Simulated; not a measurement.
A relaxation computed with an electronic-structure code, from input to last step.

```yaml
crystal:
  lattice:
    - [3.3665174564, 0.0, 0.0]
    - [-1.6832587282, 2.9154896395, 0.0]
    - [0.0, 0.0, 11.0154222987]
  atoms:
    - { symbol: Na, position: [0.3333333333, 0.6666666667, 0.2443177353] }
    - { symbol: Na, position: [0.6666666667, 0.3333333333, 0.7443177353] }
    - { symbol: Sn, position: [0.0, 0.0, 0.0009431065] }
    - { symbol: Sn, position: [0.0, 0.0, 0.5009431065] }
    - { symbol: "N", position: [0.6666666667, 0.3333333333, 0.0993791582] }
    - { symbol: "N", position: [0.3333333333, 0.6666666667, 0.5993791582] }
basis:
  ecutwfc: 420
kpoints:
  mp_grid: { grid: [9, 9, 4] }
hamiltonian:
  xc: lda
scf:
  occupations: { method: gaussian, width: 0.02 }
output:
  forces: true
  stress: true
  eigenvalues: true
relax:
  adjacent_minimum: "off"
  f_tol: 0.005
  max_steps: 50
  cell: { stress_tol: 0.05 }
```

```bash
dft run input.yaml --threads 1 --pin off --max-ram 2560MiB --backend cpu --events-out ev --progress --plain --runs-dir out
```

The calculation used an electronic-structure code, DFT LDA, scalar-relativistic, plane waves, PAW.

Of 9 frames 8 are shown, positions in Å and forces in eV/Å; the SCF threshold varies from step to step. Steps run on the plane waves of an earlier cell, with a Pulay correction in the pressure. The basis is chosen afresh for the last frame, the zero of the energies, and at times for earlier ones too; energy and pressure step there, also at an unchanged geometry.

```xyz
6
Lattice="3.3665 0.0000 0.0000 -1.6833 2.9155 0.0000 0.0000 0.0000 11.0154" Properties=species:S:1:pos:R:3:forces:R:3 pbc="T T T" step=1 free_energy_over_end_meV_per_atom=21.83 pressure_GPa=-5.07
Na    0.0000    1.9437    2.6913    0.0000    0.0000   -0.1783
Na    1.6833    0.9718    8.1990    0.0000    0.0000   -0.1783
Sn    0.0000    0.0000    0.0104    0.0000    0.0000    0.4577
Sn    0.0000    0.0000    5.5181    0.0000    0.0000    0.4577
N     1.6833    0.9718    1.0947    0.0000    0.0000   -0.2794
N     0.0000    1.9437    6.6024    0.0000    0.0000   -0.2794
6
Lattice="3.2517 0.0000 0.0000 -1.6259 2.8161 0.0000 0.0000 0.0000 10.4828" Properties=species:S:1:pos:R:3:forces:R:3 pbc="T T T" step=2 free_energy_over_end_meV_per_atom=9.71 pressure_GPa=1.70
Na    0.0000    1.8774    2.6263    0.0000    0.0000   -0.4003
Na    1.6259    0.9387    7.8677    0.0000    0.0000   -0.4003
Sn    0.0000    0.0000   -0.0556    0.0000    0.0000    0.6636
Sn    0.0000    0.0000    5.1858    0.0000    0.0000    0.6636
N     1.6259    0.9387    1.0422    0.0000    0.0000   -0.2632
N     0.0000    1.8774    6.2836    0.0000    0.0000   -0.2632
6
Lattice="3.2943 0.0000 0.0000 -1.6472 2.8530 0.0000 0.0000 0.0000 10.7128" Properties=species:S:1:pos:R:3:forces:R:3 pbc="T T T" step=3 free_energy_over_end_meV_per_atom=-1.43 pressure_GPa=-0.12
Na    0.0000    1.9020    2.6122    0.0000    0.0000    0.0333
Na    1.6472    0.9510    7.9686    0.0000    0.0000    0.0333
Sn    0.0000    0.0000    0.0099    0.0000    0.0000   -0.1222
Sn    0.0000    0.0000    5.3663    0.0000    0.0000   -0.1222
N     1.6472    0.9510    1.0700    0.0000    0.0000    0.0889
N     0.0000    1.9020    6.4264    0.0000    0.0000    0.0889
6
Lattice="3.2896 0.0000 0.0000 -1.6448 2.8489 0.0000 0.0000 0.0000 10.6908" Properties=species:S:1:pos:R:3:forces:R:3 pbc="T T T" step=4 free_energy_over_end_meV_per_atom=-1.84 pressure_GPa=-0.01
Na    0.0000    1.8993    2.6138    0.0000    0.0000   -0.0076
Na    1.6448    0.9496    7.9591    0.0000    0.0000   -0.0076
Sn    0.0000    0.0000    0.0024    0.0000    0.0000   -0.0256
Sn    0.0000    0.0000    5.3478    0.0000    0.0000   -0.0256
N     1.6448    0.9496    1.0683    0.0000    0.0000    0.0332
N     0.0000    1.8993    6.4137    0.0000    0.0000    0.0332
6
Lattice="3.2889 0.0000 0.0000 -1.6445 2.8483 0.0000 0.0000 0.0000 10.6878" Properties=species:S:1:pos:R:3:forces:R:3 pbc="T T T" step=5 free_energy_over_end_meV_per_atom=-1.89 pressure_GPa=0.00
Na    0.0000    1.8989    2.6118    0.0000    0.0000   -0.0039
Na    1.6445    0.9494    7.9557    0.0000    0.0000   -0.0039
Sn    0.0000    0.0000    0.0016    0.0000    0.0000   -0.0031
Sn    0.0000    0.0000    5.3455    0.0000    0.0000   -0.0031
N     1.6445    0.9494    1.0700    0.0000    0.0000    0.0070
N     0.0000    1.8989    6.4139    0.0000    0.0000    0.0070
6
Lattice="3.2891 0.0000 0.0000 -1.6445 2.8484 0.0000 0.0000 0.0000 10.6844" Properties=species:S:1:pos:R:3:forces:R:3 pbc="T T T" step=6 free_energy_over_end_meV_per_atom=-1.89 pressure_GPa=0.01
Na    0.0000    1.8989    2.6101    0.0000    0.0000    0.0015
Na    1.6445    0.9495    7.9523    0.0000    0.0000    0.0015
Sn    0.0000    0.0000    0.0018    0.0000    0.0000   -0.0047
Sn    0.0000    0.0000    5.3440    0.0000    0.0000   -0.0047
N     1.6445    0.9495    1.0704    0.0000    0.0000    0.0032
N     0.0000    1.8989    6.4126    0.0000    0.0000    0.0032
6
Lattice="3.2891 0.0000 0.0000 -1.6445 2.8484 0.0000 0.0000 0.0000 10.6844" Properties=species:S:1:pos:R:3:forces:R:3 pbc="T T T" step=7 free_energy_over_end_meV_per_atom=0.02 pressure_GPa=-0.12
Na    0.0000    1.8989    2.6101    0.0000    0.0000    0.0017
Na    1.6445    0.9495    7.9523    0.0000    0.0000    0.0017
Sn    0.0000    0.0000    0.0018    0.0000    0.0000   -0.0061
Sn    0.0000    0.0000    5.3440    0.0000    0.0000   -0.0061
N     1.6445    0.9495    1.0704    0.0000    0.0000    0.0045
N     0.0000    1.8989    6.4126    0.0000    0.0000    0.0045
6
Lattice="3.2870 0.0000 0.0000 -1.6435 2.8467 0.0000 0.0000 0.0000 10.6749" Properties=species:S:1:pos:R:3:forces:R:3 pbc="T T T" step=9 free_energy_over_end_meV_per_atom=0.00 pressure_GPa=0.01
Na    0.0000    1.8978    2.6083    0.0000    0.0000    0.0022
Na    1.6435    0.9489    7.9457    0.0000    0.0000    0.0022
Sn    0.0000    0.0000    0.0007    0.0000    0.0000   -0.0030
Sn    0.0000    0.0000    5.3382    0.0000    0.0000   -0.0030
N     1.6435    0.9489    1.0700    0.0000    0.0000    0.0008
N     0.0000    1.8978    6.4074    0.0000    0.0000    0.0008
```

It took 91 s on 1 thread of Arm Neoverse V2 (shared host), peak memory 0.39 GiB.